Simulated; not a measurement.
Wanted: the native input for a run.

```yaml
Task: single point
Functional: PBE
Potentials_or_basis: built-in PAW
Cutoff: "420 eV (not typed: the program's choice for these potentials)"
k_mesh: 10 × 10 × 10
Occupations: gaussian, width 0.021 eV
Spin: no spin polarisation
```

Crystal: NaTiO2.

```xyz
4
Lattice="1.5066 0.8698 5.3990 -1.5066 0.8698 5.3990 0.0000 -1.7397 5.3990" Properties=species:S:1:pos:R:3 pbc="T T T"
Ti    0.0000    0.0000    8.0986
Na    0.0000    0.0000    0.0000
O     0.0000    0.0000    3.8257
O     0.0000    0.0000   12.3714
```

The cell comes from a database or a generator and needn't be the stable form of this composition.

These files were run (other wordings do the same):

input.yaml

```yaml
crystal:
  lattice:
    - [1.50659145, 0.8698309792, 5.3990454898]
    - [-1.50659145, 0.8698309792, 5.3990454898]
    - [0.0, -1.7396619584, 5.3990454898]
  atoms:
    - { symbol: Ti, position: [0.5, 0.5, 0.5] }
    - { symbol: Na, position: [0.0, 0.0, 0.0] }
    - { symbol: O, position: [0.23619639, 0.23619639, 0.23619639] }
    - { symbol: O, position: [0.76380361, 0.76380361, 0.76380361] }
hamiltonian:
  xc: pbe
  pseudopotentials: { kind: paw }
kpoints:
  mp_grid: { grid: [10, 10, 10] }
scf:
  occupations: { method: gaussian, width: 0.021 }
output:
  forces: true
  stress: true
  eigenvalues: true
```

Potentials or basis: built-in PAW.

Launch:

```console
$ dft run input.yaml --threads 2 --pin off --max-ram 5632MiB --backend cpu --events-out ev --progress --plain --runs-dir out
```

It gave:

- Pressure: 1.8 GPa
- Largest force: 0.212 eV/Å
- Band gap on the k mesh: none (metal or under the smearing width)

Caveat: the pressure holds a Pulay correction of +0.6 GPa for the finite cutoff; an odd number of electrons without spin polarisation forces a metal; a magnetic or distorted state may lie lower; semilocal functionals often make such compounds metallic where correlation or magnetic order opens a gap, which also shifts bond lengths.

Wall time 4.9 s on 2 threads of Intel(R) Xeon(R) Processor @ 2.70GHz (shared host), peak memory 0.42 GiB.
